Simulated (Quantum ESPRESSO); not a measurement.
Runs of Quantum ESPRESSO 7.5 on MnAu. It takes space group P4/mmm (No. 123, tetragonal). The conventional cell has a = 3.189 Å, b = 3.189 Å, c = 3.310 Å, α = 90.00°, β = 90.00°, γ = 90.00°. Au (site symmetry 4/mmm) is surrounded by 8 Mn at 2.80 Å and 4 Au at 3.19 Å. Mn (site symmetry 4/mmm) is surrounded by 8 Au at 2.80 Å and 4 Mn at 3.19 Å. The cell comes from a database or a generator and needn't be the stable form of this composition.

```tsv
cell	gap on the mesh (eV)	pressure (GPa)	moment (μB)
relaxed to 2 GPa	none	1.9	4.19
relaxed to 0.3 kbar	none	-0.1	(a)
relaxed to 20 GPa	none	19.9	(b)
relaxed to 5 GPa	none	4.9	4.15
relaxed to 10 GPa	none	10.0	3.75
relaxed to 30 GPa	none	29.9	3.78
```

Alike in all rows: task relaxation of cell and atoms; level PBEsol; potentials or basis GBRV 1.5 PBEsol; spin collinear, ferromagnetic start; k mesh 7 × 7 × 7; cutoff (eV) 707; smearing fermi-dirac 0.05 eV.

Q: Estimate the missing entries.

A: (a) 4.22; (b) 3.79.

A k mesh can miss the band edges, and the runs leave out spin-orbit coupling on Au.

A gap of «none» marks a metal or a gap under the smearing width.

Run times: 6 timed runs behind this (PBEsol cell relaxation; inputs of 2 atoms) needed 4.5 to 9.6 min of wall time each (median 6.2 min), on 2 MPI ranks of Arm Neoverse V1. Launch command: `OMP_NUM_THREADS=1 mpirun -n 2 pw.x -nk 2 -in pw.in > pw.out`. The hosts were shared with other jobs, which can slow a run.
